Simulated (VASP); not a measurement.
Runs of VASP 6.6.1 on Hf8O15 (a cell with a defect). The cell holds a defect, 23 atoms: a = 10.236 Å, b = 7.286 Å, c = 6.732 Å, α = 63.61°, β = 50.75°, γ = 45.38°. 

```csv
task,level,U,fixed moment (μB),cell,k mesh,mesh quality,moment (μB),largest force (eV/Å)
single point,PBEsol+U,Hf d U = 5 eV,3,as given,2 × 3 × 3,coarse,3.00,(a)
single point,PBEsol,-,3,as given,2 × 3 × 3,coarse,3.00,0.56
single point,PBEsol+U,Hf d U = 3 eV,3,as given,3 × 4 × 4,not flagged,3.00,0.04
relaxation of the atoms,PBEsol+U,Hf d U = 3 eV,3,"atoms relaxed from: atoms moved at random, drawn with an rms of 0.05 Å",2 × 3 × 3,coarse,3.00,0.03
single point,PBEsol+U,Hf d U = 3 eV,1,as given,2 × 3 × 3,coarse,1.00,2.95
single point,PBEsol+U,Hf d U = 3 eV,-,as given,2 × 3 × 3,coarse,1.00,2.95
```

Alike in all rows: potentials or basis VASP PAW PBE potentials, release 64 (Hf_pv, O); spin collinear, ferromagnetic start; cutoff (eV) 450; smearing gaussian 0.03 eV.

Q: Estimate the missing entries.

A: (a) 0.37.

Caveats: some runs use coarse meshes; the PAW data sets were made with another functional, which shifts forces and pressure a little; the total moment is fixed, so each spin has its own Fermi level (some runs).

Wall times with 23 atoms in the input: PBEsol+U single point (4 runs), 15 to 40 min each; PBEsol single point, 19 min; PBEsol+U relaxation, 2.9 h. They ran on one MPI rank of Intel Xeon 6975P-C (Granite Rapids). Launch command: `mpirun -np 1 vasp_std > vasp.out`. Each time covers all that its run computed. The hosts were shared with other jobs, which can slow a run.
